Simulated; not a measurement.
# Polymorphs and borrowed structures of CaHI

CaHI was placed in 4 structures, taken from a database of computed structures, borrowed from other compounds or built from prototypes, and relaxed with PBEsol and then r2SCAN+rVV10 in a PAW code, symmetry kept. Energies are static, from a final single point; gaps are the least over its mesh and special points. Computed values for non-magnetic cells; some structures come from databases, others from prototypes and may be hypothetical.

```json
{"start": "LiBC type (No. 194)", "ends in": "P6_3/mmc", "volume (Å³/atom)": "22.88", "energy, r2SCAN+rVV10 (meV/atom)": "850", "gap, r2SCAN+rVV10 (eV)": "0.39", "shaken (PBEsol)": "falls 682 meV"}
{"start": "CrClO type (No. 59)", "ends in": "Pmmn", "volume (Å³/atom)": "28.92", "energy, r2SCAN+rVV10 (meV/atom)": "235", "gap, r2SCAN+rVV10 (eV)": "3.55", "shaken (PBEsol)": "falls 166 meV"}
{"start": "database cell P4/nmm (6 atoms)", "ends in": "P4/nmm", "volume (Å³/atom)": "23.40", "energy, r2SCAN+rVV10 (meV/atom)": "0", "gap, r2SCAN+rVV10 (eV)": "3.61", "shaken (PBEsol)": "returns (6 atoms)"}
{"start": "AlClO type (No. 59)", "ends in": "Pmmn", "volume (Å³/atom)": "28.92", "energy, r2SCAN+rVV10 (meV/atom)": "235", "gap, r2SCAN+rVV10 (eV)": "3.55", "shaken (PBEsol)": "falls 166 meV"}
```
Energies count from the lowest cell; the last column tells what a randomly displaced small cell does when relaxed without symmetry, which tests only the distortions that fit it.

Of the symmetric cells the lowest is the one started from database cell P4/nmm (6 atoms), which ends in P4/nmm (No. 129), 235 meV an atom below the next (AlClO type (No. 59)). Other structures, not tried here, could lie lower.

The start from CrClO type (No. 59) relaxes into the same structure as AlClO type (No. 59). The falls are PBEsol's, in meV an atom on the shaken cell's own mesh; a cell that falls isn't a minimum, and its place in the table may change once it distorts.

The cells in order of energy (the first three):
- database cell P4/nmm (6 atoms): P4/nmm, 23.40 Å³ an atom. Ca has 4 H at 2.34 Å and 4 I at 3.24 Å; H has 4 Ca at 2.34 Å and 4 I at 3.43 Å; I has 4 Ca at 3.24 Å and 4 H at 3.43 Å.
- AlClO type (No. 59): Pmmn, 28.92 Å³ an atom. Ca has 2 H at 2.17 Å and 4 I at 3.17–3.27 Å; H has 2 Ca at 2.17 Å; I has 4 Ca at 3.17–3.27 Å.
- LiBC type (No. 194): P6_3/mmc, 22.88 Å³ an atom. Ca has 6 H at 3.26 Å and 6 I at 3.26 Å; H has 3 I at 2.74 Å and 6 Ca at 3.26 Å; I has 3 H at 2.74 Å and 6 Ca at 3.26 Å.

The lowest symmetric cell:
```xyz
6
Lattice="4.0028 0.0000 0.0000 0.0000 4.0028 0.0000 0.0000 0.0000 8.7637" Properties=species:S:1:pos:R:3 pbc="T T T"
Ca    0.0000    2.0014    1.2116
Ca    2.0014    0.0000    7.5521
H     2.0014    2.0014    0.0000
H     0.0000    0.0000    0.0000
I     0.0000    2.0014    5.9813
I     2.0014    0.0000    2.7825
```

No spin-orbit coupling is included; it can move band edges with weight on the heavy atoms by tenths of an eV.

Wall time of the runs with 6 atoms in the input: r2SCAN+rVV10 single point (4 runs), 8.8 to 38 s each; r2SCAN+rVV10 relaxation (4 runs), 19 s to 2 min each; PBEsol relaxation (8 runs), 9.7 s to 3.4 min each. They ran on 2 threads of various AMD EPYC, Arm Neoverse and Intel Xeon processors. Launch command: `dft run input.yaml --threads 2 --pin off --max-ram 2211MiB --backend cpu --events-out ev --progress --plain --runs-dir out`. Each time covers all that its run computed. The hosts were shared, and the program was a development build.
